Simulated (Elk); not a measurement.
## Deep levels in CaHg

```xyz
2
Lattice="3.7547 0.0000 0.0000 0.0000 3.7547 0.0000 0.0000 0.0000 3.7547" Properties=species:S:1:pos:R:3 pbc="T T T"
Ca    0.0000    0.0000    0.0000
Hg    1.8773    1.8773    1.8773
```

Atom numbers follow the list: Ca1, Hg2.

The cell is the one relaxed in the Materials Project (mp-11286), not relaxed further here; entries there can be hypothetical.

Level of theory: DFT, PBE, all-electron APW+lo, Dirac cores, scalar-relativistic bands in Elk 11.2.3 with local patches.

Sampling and basis: a Γ-centred 9×9×9 k mesh, Fermi–Dirac smearing of 0.0544 eV, R·Kmax = 8 on the mean sphere radius, lmax = 10, no spin polarisation; local orbitals for empty d or f shells were added to the species files; no run of a second program bears this one out, and levels, gaps and moments can depend on Elk's basis and start.

Levels are Kohn–Sham eigenvalues in eV below the Fermi level. Cores are solved by the Dirac equation on point nuclei, without Breit or QED terms; the bands are scalar-relativistic. These are initial-state values: measured binding energies are usually larger (except deep s levels of the heaviest atoms), while splittings and shifts carry over better.

Ca1 (sphere radius 2.40 bohr, 18.16 e inside): 1s 3943.2, 2s 408.39, 2p1/2 331.23, 2p3/2 327.55
Hg2 (sphere radius 2.80 bohr, 79.00 e inside): 1s 83047.3, 2s 14704.7, 2p1/2 14105.6, 2p3/2 12157.5, 3s 3487.4, 3p1/2 3218.2, 3p3/2 2786.7, 3d3/2 2342.2, 3d5/2 2249.7, 4s 765.06, 4p1/2 649.72, 4p3/2 545.51, 4d3/2 357.33, 4d5/2 337.90, 4f5/2 95.75, 4f7/2 91.55, 5s 115.41

Question: What are the spin–orbit splittings of the core shells of Ca1?

Answer: 2p 3.7 eV.

The Elk run behind this (2 atoms in its input) took 84 s on one thread of Arm Neoverse N1. The command was `OMP_NUM_THREADS=1 elk`. The host was shared with other jobs.
